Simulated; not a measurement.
**LaB2Rh3: further runs on the relaxed cell**

An exercise on one series of results from a longer session: the logs are not shown, and one member is left open.

Computed with an electronic-structure code (DFT PBE, scalar-relativistic, plane waves, PAW, unless a step's input says otherwise).

1 further run of the same task is left out (set aside as unsound or not needed).

## The structure to begin with

It takes space group P6/mmm (No. 191, hexagonal). The conventional cell has a = 5.505 Å, b = 5.505 Å, c = 3.156 Å, α = 90.00°, β = 90.00°, γ = 120.00°. La (site symmetry 6/mmm) is surrounded by 2 La at 3.16 Å and 12 Rh at 3.17 Å and 6 B at 3.18 Å. B (site symmetry -6m2) has 6 Rh at 2.24 Å and 3 La at 3.18 Å as nearest neighbours. Around Rh (site symmetry mmm) lie 4 B at 2.24 Å.

As a file:

```cif
data_structure
_symmetry_space_group_name_H-M 'P6/mmm'
_symmetry_Int_Tables_number 191
_cell_length_a 5.5048
_cell_length_b 5.5048
_cell_length_c 3.1558
_cell_angle_alpha 90.000
_cell_angle_beta 90.000
_cell_angle_gamma 120.000
_cell_volume 82.82
loop_
_atom_site_label
_atom_site_type_symbol
_atom_site_symmetry_multiplicity
_atom_site_Wyckoff_symbol
_atom_site_fract_x
_atom_site_fract_y
_atom_site_fract_z
_atom_site_occupancy
La1 La 1 a 0.00000 0.00000 0.00000 1
B1 B 2 c 0.33333 0.66667 0.00000 1
Rh1 Rh 3 g 0.50000 0.00000 0.50000 1
```

This cell was relaxed beforehand with the same method: volume 13.80 Å³/atom, gap on the mesh none (metal).

Set-up of the first run:

Input file input.yaml:

```yaml
crystal:
  lattice:
    - [5.5048291118, 0.0, 0.0]
    - [-2.7524145559, 4.7673218543, 0.0]
    - [0.0, 0.0, 3.1558435924]
  atoms:
    - { symbol: La, position: [0.0, 0.0, 0.0] }
    - { symbol: B, position: [0.3333333333, 0.6666666667, 0.0] }
    - { symbol: B, position: [0.6666666667, 0.3333333333, 0.0] }
    - { symbol: Rh, position: [0.5, 0.0, 0.5] }
    - { symbol: Rh, position: [0.5, 0.5, 0.5] }
    - { symbol: Rh, position: [0.0, 0.5, 0.5] }
basis:
  ecutwfc: 420
kpoints:
  mp_grid: { grid: [9, 9, 12] }
hamiltonian:
  xc: pbesol
scf:
  occupations: { method: gaussian, width: 0.1 }
output:
  forces: true
  stress: true
  eigenvalues: true
relax:
  adjacent_minimum: "off"
  f_tol: 0.005
  max_steps: 50
  cell: { stress_tol: 0.05 }
```

Run with:

```console
$ dft run input.yaml --threads 2 --pin off --max-ram 5120MiB --backend cpu --events-out ev --progress --plain --runs-dir out
```

Steps of the session up to this table: Relaxing with PBEsol; Relaxing with PBE+D3(BJ); The cell under LDA; Relaxing with r2SCAN.

One table of the session follows, with a row left open; its other results are not shown here.

It belongs to the step «One structure, several functionals». 

| functional | a (Å) | b (Å) | c (Å) | volume (Å³/atom) |
| --- | --- | --- | --- | --- |
| PBE | 5.505 | 5.505 | 3.156 | 13.80 |
| PBEsol | 5.446 | 5.446 | 3.118 | 13.35 |
| PBE+D3(BJ) | 5.459 | 5.459 | 3.119 | 13.41 |
| LDA | ? | ? | ? | ? |
| r2SCAN | 5.486 | 5.486 | 3.139 | 13.64 |

Q: Estimate the row for LDA from the others.

The run gave: a (Å): 5.414; b (Å): 5.414; c (Å): 3.092; volume (Å³/atom): 13.08. In the column «a (Å)» it is the lowest.

Wall-clock times with 6 atoms in the input, where recorded: LDA cell relaxation, 32 s; PBE+D3(BJ) cell relaxation, 32 s; PBEsol cell relaxation, 33 s; PBE cell relaxation, 54 s; r2SCAN cell relaxation, 57 s. They ran on 2 threads of Arm Neoverse V1 or Intel Xeon Platinum 8488C (Sapphire Rapids). Each time covers all that its run computed. The hosts were shared with other jobs. The program was a development build.
